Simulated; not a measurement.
# Cr-53 nuclear quadrupole resonance in BeCrO₄

Cell: a Materials Project structure (computed, not necessarily an observed phase), taken as it stands.

```cif
data_BeCrO4
_symmetry_space_group_name_H-M 'P2_1/c'
_symmetry_Int_Tables_number 14
_cell_length_a 4.8914
_cell_length_b 8.4812
_cell_length_c 8.7884
_cell_angle_alpha 90.000
_cell_angle_beta 118.066
_cell_angle_gamma 90.000
loop_
_atom_site_label
_atom_site_type_symbol
_atom_site_symmetry_multiplicity
_atom_site_Wyckoff_symbol
_atom_site_fract_x
_atom_site_fract_y
_atom_site_fract_z
Be Be 4 e 0.0981 0.8838 0.7382
Cr Cr 4 e 0.7134 0.6938 0.8460
O9 O 4 e 0.1771 0.3788 0.9611
O10 O 4 e 0.9379 0.8428 0.8588
O11 O 4 e 0.2578 0.0566 0.7784
O12 O 4 e 0.3509 0.7519 0.7625
```

One atom of each set is listed.

All values are calculated (DFT, PBE, plane waves and PAW, scalar-relativistic, 420 eV cutoff, Γ-centred 5×3×3 k-points, Fermi–Dirac smearing 0.02 eV), not measured.

Cr-53: I = 3/2, Q = -150.0 mb (year-2017 value). Static lattice, zero field.

Problem. At which frequencies do the Cr-53 NQR lines lie?

Solution. For I = 3/2 there is one line, ν = (|C_Q|/2)(1 + η²/3)^½.

| site | atoms | V_zz (10²¹ V/m²) | C_Q (MHz) | η | line frequencies (MHz) |
| --- | --- | --- | --- | --- | --- |
| Cr | 4 | -1.31 | 4.76 | 0.88 | 2.68 |

Run time: the run behind this (24 atoms in its input) took 68 s of wall time on one thread of Arm Neoverse V1. The command was `dft run input.yaml --threads 1 --pin off --max-ram 2560MiB --backend cpu --events-out ev --progress --plain --runs-dir out`. The host was shared, so the time is rough. The program was a development build.
